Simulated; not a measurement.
ScF$_{3}$: computed DOS

```cif
data_structure
_symmetry_space_group_name_H-M 'R32:H'
_symmetry_Int_Tables_number 155
_cell_length_a 5.7455
_cell_length_b 5.7455
_cell_length_c 7.0683
_cell_angle_alpha 90.000
_cell_angle_beta 90.000
_cell_angle_gamma 120.000
_cell_volume 202.07
loop_
_atom_site_label
_atom_site_type_symbol
_atom_site_symmetry_multiplicity
_atom_site_Wyckoff_symbol
_atom_site_fract_x
_atom_site_fract_y
_atom_site_fract_z
_atom_site_occupancy
Sc1 Sc 3 a 0.00000 0.00000 0.00000 1
F1 F 9 e 0.33333 0.15510 0.16667 1
```

The runs use the primitive cell with vectors (2.873, 1.659, 2.356), (-2.873, 1.659, 2.356), (0.000, -3.317, 2.356) Å, to which the k mesh refers.

The cell is the one relaxed in the Materials Project (mp-559092), not relaxed further here; entries there can be hypothetical.

Level of theory: DFT, LDA, all-electron LAPW, scalar-relativistic.

Settings: a Γ-centred 8×8×8 k mesh, Fermi–Dirac smearing of 0.01 eV, basis error target 1 meV/atom, no spin polarisation.

States per eV and cell, averaged over 0.4 eV, from -3.0 to 0.0 eV, with energies (bin centres) from the valence-band top; empty bins are left out. The partial columns, the largest 4 alone, are projections on Löwdin-orthogonalised atomic shells (those that the program's projection atoms carry: the occupied ones and, for some elements, an empty d or f shell; other empty shells have no column), summed over atoms of an element. Weights on diffuse s and p shells depend on that basis and aren't pure angular character.

```json
{"E (eV)": "-2.9", "total": "4.51", "F 2p": "3.74", "Sc 3d": "0.54", "Sc 4s": "0.17", "Sc 3p": "0.01"}
{"E (eV)": "-2.5", "total": "2.81", "F 2p": "2.41", "Sc 3d": "0.30", "Sc 4s": "0.03", "Sc 3p": "0.02"}
{"E (eV)": "-2.1", "total": "5.17", "F 2p": "4.52", "Sc 3d": "0.55", "Sc 4s": "0.01", "Sc 3p": "0.04"}
{"E (eV)": "-1.7", "total": "8.12", "F 2p": "7.41", "Sc 3d": "0.55", "Sc 4s": "0.01", "Sc 3p": "0.09"}
{"E (eV)": "-1.3", "total": "4.85", "F 2p": "4.44", "Sc 3d": "0.37", "Sc 4s": "0.02", "Sc 3p": "0.01"}
{"E (eV)": "-0.9", "total": "5.44", "F 2p": "5.19", "Sc 3d": "0.20", "Sc 4s": "0.01", "Sc 3p": "0.01"}
{"E (eV)": "-0.5", "total": "10.14", "F 2p": "9.99", "Sc 3d": "0.09", "Sc 4s": "0.01", "Sc 3p": "0.01"}
{"E (eV)": "-0.1", "total": "3.96", "F 2p": "3.94", "Sc 3d": "0.00", "Sc 4s": "0.00", "Sc 3p": "0.00"}
```

**Question.** Which of the resolved shells contributes most in the top eV of the valence band?

**Answer.** F 2p, with 98 % of all states there; Sc 3d follows with 2 %.

**Question.** Where is the centre of the filled Sc 3d states between -11 eV and the top of the filled states?

**Answer.** -1.96 eV from the valence-band top.

Cost: the run behind this (4 atoms in its input) needed 49 s on one thread (processor not recorded). Launch command: `dft run input.yaml --threads 1 --pin off --max-ram 3072MiB --backend cpu --events-out ev --progress --plain --runs-dir out`. The program was a development build.
